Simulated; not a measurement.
LaCo₂As₂, DFT, PBE, PAW with the program's default frozen-core files, scalar-relativistic, run on 2 threads of AMD EPYC 7R43 64-Core Processor (Zen 3) on a shared host.

The structure is an experimental refinement, used without relaxation. The listed cell was then made from it by scaling, straining or moving an atom.

Command: `dft run input.yaml --threads 2 --pin off --max-ram 10240MiB --backend cpu --events-out ev --progress --plain --runs-dir out`

```yaml
crystal:
  lattice:
    - [-2.095022, 1.989822, 5.26]
    - [1.989822, -2.095022, 5.26]
    - [2.054578, 2.054578, -5.300444]
  atoms:
    - { symbol: La, position: [0.0, 0.0, 0.0] }
    - { symbol: Co, position: [0.75, 0.25, 0.5], spin: 2.0 }
    - { symbol: Co, position: [0.25, 0.75, 0.5], spin: 2.0 }
    - { symbol: As, position: [0.36199, 0.36199, 0.0] }
    - { symbol: As, position: [0.63801, 0.63801, 0.0] }
magnetization:
  spin_polarized: true
kpoints:
  mp_grid: { grid: [12, 12, 12] }
scf:
  occupations: { method: fermi_dirac, width: 0.08 }
hamiltonian:
  xc: pbe
  pseudopotentials: { kind: paw }
output:
  forces: true
  stress: true
  eigenvalues: true
  efg: { contact_densities: true }
```

(1) How large is the problem that the program sets up?

(2) About how long does it take, and how much memory does it use?

## Answers

(1) 476 irreducible k-points, 1663 plane waves at Γ, 48 bands.

(2) 3 min of wall time for 15 SCF iterations, with a peak of 2.5 GiB. Times on shared machines scatter by tens of per cent.
